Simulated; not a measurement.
Crystal: Ba2ZnN2.

```xyz
5
Lattice="-2.0760 2.0760 6.5275 2.0760 -2.0760 6.5275 2.0760 2.0760 -6.5275" Properties=species:S:1:pos:R:3 pbc="T T T"
Ba    0.0000    0.0000    8.5602
Ba    0.0000    0.0000    4.4948
Zn    0.0000    0.0000    0.0000
N     0.0000    0.0000   11.2129
N     0.0000    0.0000    1.8421
```

```yaml
Program: an electronic-structure code
Task: single point
Functional: PBE
Potentials_or_basis: built-in PAW
Cutoff: "420 eV (not typed: the program's choice for these potentials)"
k_mesh: 9 × 9 × 9
Occupations: fermi-dirac, width 0.05 eV
Spin: no spin polarisation
```

On this cell: pressure 0.5 GPa; largest force 0.054 eV/Å; band gap on the k mesh 0.57 eV, indirect (least direct gap 0.61 eV).

The same run follows on a disturbed copy (atoms moved at random, drawn with an rms of 0.05 Å):

```xyz
5
Lattice="-2.0760 2.0760 6.5275 2.0760 -2.0760 6.5275 2.0760 2.0760 -6.5275" Properties=species:S:1:pos:R:3 pbc="T T T"
Ba    0.0440    0.0355    8.6147
Ba   -0.0098    0.0153    4.4917
Zn   -0.0208   -0.0104    0.0247
N     0.0223   -0.0053   11.2163
N     0.0640    0.0281    1.8207
```

Q: What changes?

A: The energy moves by +6.4 meV/atom; pressure 1.0 GPa; largest force 0.935 eV/Å; band gap on the k mesh 0.65 eV, indirect (least direct gap 0.69 eV).

Forces in eV/Å, atoms in the order of the input:
```
Ba  -0.111 -0.060 -0.205
Ba   0.061  0.003  0.136
Zn   0.225  0.106 -0.902
N   -0.100 -0.026  0.283
N   -0.076 -0.023  0.689
```

Stress tensor (GPa, compression positive):
```
 0.96 -0.01  0.25
-0.01  0.99  0.09
 0.25  0.09  1.08
```

Caveats: odd divisions of the mesh miss points on the zone boundary, where band edges often lie, so the gap on the mesh can be too wide; spin-orbit coupling is left out, which moves the levels of the heavy elements.

A k mesh can miss the band edges.

Timing: of two timed runs behind this (PBE single point; inputs of 5 atoms), the shorter took 8.6 s of wall time and the longer 46 s, on 2 threads of Arm Neoverse V2. Launch command: `dft run input.yaml --threads 2 --pin off --max-ram 5120MiB --backend cpu --events-out ev --progress --plain --runs-dir out`. The hosts were shared, and the program was a development build.
